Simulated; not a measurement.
CaHN: enthalpy against pressure

CaHN, I4mm, a = 3.494 Å, c = 5.630 Å. The structure is a Materials Project entry; whether it is the stable form wasn't checked. The program: PBEsol, PAW, 420 eV, Γ-centred 12×12×12 mesh on 3 atoms, Gaussian smearing 0.02 eV; no spin polarisation. Cell and atoms are relaxed at each pressure, and no other structure is tried, so the rows at high pressure may lie past a change of phase. y is the enthalpy over the state at zero pressure; there V0 = 11.455 Å³/atom. The pressures are the targets, met within 0.05 GPa.

```
P (GPa) y (eV/atom)
   -3.0      -0.2191
    0.0       0.0000
    3.0       0.2105
    8.0       0.5460
   15.0       0.9909
   30.0            ?
   60.0       3.4522
```

Task: Fit y = c1 P + c2 P² + c3 P³ to the other rows, say what c1 and c2 mean, and predict the missing value.

Result: Least squares on the rows shown. y = 0.071430 P − 0.00040278 P² + 2.8538×10⁻⁶ P³. Since dH/dP = V, c1 is V0: 0.071430 eV/GPa × 160.2 = 11.443 Å³ against 11.455; c2 = −V0/(2B0) gives B0 = 89 GPa, where a Birch–Murnaghan fit to the volumes of the same runs (not shown) gives 75 GPa: a cubic over this range folds the higher terms into c2. Above P = −c2/(3 c3) = 47 GPa the cubic's slope, the volume, would rise with pressure, so the form fails there. At P = 30.0 the fit asked for gives 1.8575 eV/atom. The run gave 1.8736 eV/atom, so the fit is 0.0161 eV/atom too low, 0.44 % of the span of the series, against an rms of 0.0007 eV/atom on the fitted rows. With a term in P⁴ added, a fit to the same known rows predicts 1.8855 eV/atom, a smaller miss on the other side.

Time and hardware: 14 of the runs behind this (inputs of 3 atoms) took 8.4 to 75 s of wall time each (median 23 s), on one thread (processor not recorded). For example: PBEsol cell relaxation, 75 s. The program was a development build.
